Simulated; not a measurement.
## AlCuTe$_{2}$: energy from the work of forces and stress

```
CELL_PARAMETERS angstrom
-2.98800 2.98800 5.90200
2.98800 -2.98800 5.90200
2.98800 2.98800 -5.90200
ATOMIC_POSITIONS crystal
Al 0.50000 0.50000 0.00000
Al 0.25000 0.75000 0.50000
Cu 0.00000 0.00000 0.00000
Cu 0.75000 0.25000 0.50000
Te 0.37500 0.37500 0.50000
Te 0.62500 0.12500 0.00000
Te 0.87500 0.87500 0.50000
Te 0.12500 0.62500 0.00000
```

These are results of DFT PBE, scalar-relativistic, plane waves, PAW, not measurements.

Cutoff 420 eV; k points 6×6×6 on the computed 8-atom cell (Γ-centred); Gaussian smearing, width 0.02 eV; no spin polarisation.

At the start the stress (GPa, compression positive, xx yy zz yz xz xy) is 4.04 4.04 4.06 0.00 0.00 0.00 and the forces (eV/Å) are Al1 (0.00, 0.00, 0.00); Al2 (0.00, 0.00, 0.00); Cu3 (0.00, 0.00, 0.00); Cu4 (0.00, 0.00, 0.00); Te5 (-0.56, 0.00, 0.00); Te6 (0.00, 0.56, 0.00); Te7 (0.56, 0.00, 0.00); Te8 (0.00, -0.56, 0.00). Each variant moves atoms by u and then strains the cell by ε, so an atom ends at (r + u)(1 + ε); shears are tensor components, each standing twice in ε. The starting volume is 210.78 Å³.

Variant 1: strain (xx yy zz yz xz xy, %) -2.89 -2.89 -5.88 0.00 0.00 -1.53, moves (Å) Al1 (0.000, 0.000, -0.055); Al2 (0.000, 0.000, -0.055); Cu3 (0.000, 0.000, 0.137); Cu4 (0.000, 0.000, 0.137); Te5 (-0.035, -0.177, -0.041); Te6 (0.177, 0.035, -0.041); Te7 (0.035, 0.177, -0.041); Te8 (-0.177, -0.035, -0.041). There the stress is 18.77 18.77 18.15 0.00 0.00 5.33 GPa and the forces (eV/Å) are Al1 (0.00, 0.00, 1.63); Al2 (0.00, 0.00, 1.63); Cu3 (0.00, 0.00, -3.36); Cu4 (0.00, 0.00, -3.36); Te5 (0.51, 3.32, 0.86); Te6 (-3.32, -0.51, 0.86); Te7 (-0.51, -3.32, 0.86); Te8 (3.32, 0.51, 0.86).

Variant 2: strain (xx yy zz yz xz xy, %) 6.88 6.88 -2.12 0.00 0.00 0.00, moves (Å) Te5 (-0.212, 0.000, 0.000); Te6 (0.000, 0.212, 0.000); Te7 (0.212, 0.000, 0.000); Te8 (0.000, -0.212, 0.000). There the stress is -3.30 -3.30 0.16 0.00 0.00 0.00 GPa and the forces (eV/Å) are Al1 (0.00, 0.00, 0.00); Al2 (0.00, 0.00, 0.00); Cu3 (0.00, 0.00, 0.00); Cu4 (0.00, 0.00, 0.00); Te5 (1.23, 0.00, 0.00); Te6 (0.00, -1.23, 0.00); Te7 (-1.23, 0.00, 0.00); Te8 (0.00, 1.23, 0.00).

Variant 3: strain (xx yy zz yz xz xy, %) 0.33 0.33 1.83 0.00 0.00 0.00, moves (Å) Te5 (0.141, 0.000, 0.000); Te6 (0.000, -0.141, 0.000); Te7 (-0.141, 0.000, 0.000); Te8 (0.000, 0.141, 0.000). There the stress is 4.11 4.11 3.66 0.00 0.00 0.00 GPa and the forces (eV/Å) are Al1 (0.00, 0.00, 0.00); Al2 (0.00, 0.00, 0.00); Cu3 (0.00, 0.00, 0.00); Cu4 (0.00, 0.00, 0.00); Te5 (-1.74, 0.00, 0.00); Te6 (0.00, 1.74, 0.00); Te7 (1.74, 0.00, 0.00); Te8 (0.00, -1.74, 0.00).

Variant 4: no strain, moves (Å) Te6 (-0.015, -0.034, 0.025). There the stress is 4.12 4.12 4.12 0.04 0.21 -0.12 GPa and the forces (eV/Å) are Al1 (0.10, -0.11, 0.10); Al2 (-0.06, -0.07, -0.06); Cu3 (-0.01, 0.01, 0.01); Cu4 (-0.07, -0.06, 0.07); Te5 (-0.56, -0.02, 0.03); Te6 (0.07, 0.86, -0.18); Te7 (0.55, -0.02, 0.03); Te8 (-0.02, -0.60, 0.00).

Estimate each change of free energy from forces and stresses by the trapezoid rule along the path (r + tu)(1 + tε), t from 0 to 1, and compare with the computed change.

The derivative of the energy along the path is −F·u(1 + tε) for the atoms and −V σ(1 + tε)⁻¹ : ε for the cell, with F, σ and V taken at t (σ positive in compression; 1 eV/Å³ = 160.2 GPa). Averaging t = 0 and t = 1 gives, in meV per atom:
```csv
variant,work on atoms,work on cell,sum,computed
1,214.2,216.3,430.6,373.0
2,39.9,0.7,40.6,57.5
3,81.5,-16.1,65.4,67.0
4,3.4,0.0,3.4,3.4
```

The rule is exact for a quadratic energy surface and overshoots a term ct³ by c/2, so the difference between the last two columns measures the net anharmonic part along the path (terms of opposite sign can cancel, and the finite basis adds a little): 0 to 29 % here. The largest difference belongs to a path far outside the harmonic range.

Cost: 5 timed runs behind this (PBE single point; inputs of 8 atoms) took 27 s to 1.8 min of wall time each (median 36 s), on one thread (processor not recorded). The program was a development build.
